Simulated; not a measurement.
# ScAl3: a hydrostatic pressure series

Aim: relax ScAl3 at pressures from -3 to 60 GPa within the symmetry of the start, and follow volume, cell shape and gap.

Computed with an electronic-structure code (DFT PBEsol, scalar-relativistic, plane waves, PAW, unless a step's input says otherwise).

1 further run of the same task is left out (set aside as unsound or not needed).

## 1. Starting point

It takes space group Pm-3m (No. 221, cubic). Conventional cell: a = 4.071 Å, b = 4.071 Å, c = 4.071 Å, α = 90.00°, β = 90.00°, γ = 90.00°. Around Sc (site symmetry m-3m) lie 12 Al at 2.88 Å. Al (site symmetry 4/mmm) has 4 Sc at 2.88 Å and 8 Al at 2.88 Å in its first shell of neighbours.

Structure file:

```
CELL_PARAMETERS angstrom
4.07130 0.00000 0.00000
0.00000 4.07130 0.00000
0.00000 0.00000 4.07130
ATOMIC_POSITIONS crystal
Sc 0.00000 0.00000 0.00000
Al 0.50000 0.00000 0.50000
Al 0.00000 0.50000 0.50000
Al 0.50000 0.50000 0.00000
```

It goes back to an entry of the Materials Project.

It is the result of an earlier relaxation at this level (volume 16.87 Å³/atom; gap on the mesh: none (metal)).

## 2. -3 GPa

input.yaml

```yaml
crystal:
  lattice:
    - [4.1096265052, 0.0, 0.0]
    - [0.0, 4.1096265052, 0.0]
    - [0.0, 0.0, 4.1096265052]
  atoms:
    - { symbol: Sc, position: [0.0, 0.0, 0.0] }
    - { symbol: Al, position: [0.5, 0.0, 0.5] }
    - { symbol: Al, position: [0.0, 0.5, 0.5] }
    - { symbol: Al, position: [0.5, 0.5, 0.0] }
basis:
  ecutwfc: 420
kpoints:
  mp_grid: { grid: [10, 10, 10] }
hamiltonian:
  xc: pbesol
scf:
  occupations: { method: gaussian, width: 0.1 }
output:
  forces: true
  stress: true
  eigenvalues: true
relax:
  adjacent_minimum: "off"
  f_tol: 0.008
  max_steps: 50
  cell: { stress_tol: 0.08, p_target: -3.0 }
```

Run with:

```bash
$ dft run input.yaml --threads 1 --pin off --max-ram 2560MiB --backend cpu --events-out ev --progress --plain --runs-dir out
```

Further runs follow: relaxing at 3 GPa; target pressure 8 GPa; target pressure 15 GPa; relaxing at 30 GPa; relaxing at 60 GPa.

What does the calculation give? Wanted: bulk modulus B0; B0'.

The runs gave:

```
                                     quantity                        value
                             volume at 60 GPa  12.05 Å³/atom, V/V0 = 0.714
bulk modulus B0 (third-order Birch-Murnaghan)                       93 GPa
                                          B0'                          3.9
```

Up to 60 GPa the volume falls by 28.6 %. A third-order Birch-Murnaghan curve fits the points with B0 = 93 GPa. The symmetry of the start is kept, so a transition to another structure would not show.

**Sources of the measured values.**

Q: What is the lattice constant?
A: It is 4.103 Å at room temperature, a value quoted from earlier work [1]. Thermal expansion and zero-point motion make it larger than the static-lattice value, by roughly 0.02 Å.

Q: How stiff is the compound?
A: The bulk modulus is 91.5 ± 1.1 GPa at 298 K, quoted from earlier work on polycrystalline material with slightly more than 25% Sc [1].

Q: How does it expand on heating?
A: Dilatometry on a cast ingot homogenized at 1273 K gives a linear coefficient rising from about 1.55 × 10⁻⁵ /K at 400 K to 2.1 × 10⁻⁵ /K at 1173 K, with fluctuations in the data points [1]. Earlier measurements quoted there gave a constant coefficient from 298 to 1173 K [1].

Q: What is the enthalpy of formation?
A: From the elements at 300 K it is −0.451 eV/atom, also quoted from earlier work [1].

Q: What does the low-temperature heat capacity show?
A: A linear fit of C_P/T against T² gives an electronic coefficient of 1.04 mJ/(mol K²), apparently per mole of atoms rather than of formula units and with electron–phonon enhancement included, for a polycrystalline ingot with under 1% Al₂Sc inclusions [2].

Sources

[1] "A Combined Experimental and First-Principles Based Assessment of Finite-Temperature Thermodynamic Properties of Intermetallic Al3Sc" (2021, doi:10.3390/ma14081837)
[2] "Low temperature features in the heat capacity of unary metals and intermetallics for the example of bulk aluminum and Al$_3$Sc" (2017, arXiv:1701.06999)

Timing: 7 timed runs behind this (inputs of 4 atoms) took 11 to 43 s of wall time each (median 28 s), on one thread of Intel Xeon Platinum 8488C (Sapphire Rapids) or Intel Xeon at 2.5 GHz (Skylake/Cascade Lake). For example: PBEsol cell relaxation, 11 s. The hosts were shared with other jobs. The program was a development build.
